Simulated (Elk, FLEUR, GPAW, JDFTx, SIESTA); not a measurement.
**Equation of state of GaAs under LDA**

```
As Ga
1.0
     0.00000    2.82685    2.82685
     2.82685    0.00000    2.82685
     2.82685    2.82685    0.00000
As Ga
1 1
Direct
  0.75000 0.75000 0.75000
  0.00000 0.00000 0.00000
```

The cell was scaled at fixed shape and fractions and run with SIESTA, files PseudoDojo sr-lda-0.4.1-standard, DZP (energy shift 0.003 Ry; two zetas on semicore shells); LDA, k mesh 8 × 8 × 8 on the cell of 2 atoms, fermi-dirac occupations of 0.05 eV, no spin polarisation, no spin-orbit coupling. Energies are those that the program minimises, any entropy of the smearing included.

| V (Å³/atom) | energy over the lowest row (meV/atom) |
| --- | --- |
| 21.2342 | 10.29 |
| 21.6860 | 2.61 |
| 22.1378 | 0.00 |
| 22.5896 | 1.90 |
| 23.0414 | 7.84 |
| 23.4932 | ? |
| 23.9450 | 29.89 |

Task: Fit the third-order Birch-Murnaghan form, give V0, B0 and B′, and predict the energy left open.

Result: With y = (V0/V)^(2/3), E = E0 + (9 V0 B0/16) [(y - 1)³ B′ + (y - 1)² (6 - 4y)]. Least squares through the rows shown give V0 = 22.1632 Å³/atom, E0 = -0.01 meV, B0 = 77.89 GPa (1 eV/Å³ = 160.218 GPa) and B′ = 4.91, with a largest miss of 0.01 meV. At V = 23.4932 the form with these constants gives 17.29 meV; the run gave 17.34 meV an atom. Other set-ups at this level, from all their volumes (Å³/atom, GPa): Elk, all-electron APW+lo, large basis: V0 21.996, B0 74.09; FLEUR, all-electron, FLAPW: V0 21.974, B0 73.87; GPAW, PAW data sets generated for this functional: V0 22.327, B0 75.74; JDFTx, PseudoDojo-SR-LDA-0.4.1-standard: V0 21.962, B0 74.38. Measured volume: 22.58 Å³/atom at 300 K (pmc:10405594, doi:10.1107/S1600576723004302), so the fit lies -1.8 % from it. The runs are for a static lattice.

Wall time of the runs with 2 atoms in the input, where recorded: LDA equation of state in GPAW, 42 s on one thread of AMD EPYC 7R13 (Zen 3). The times give a sense of scale. The hosts were shared, so the times are rough.
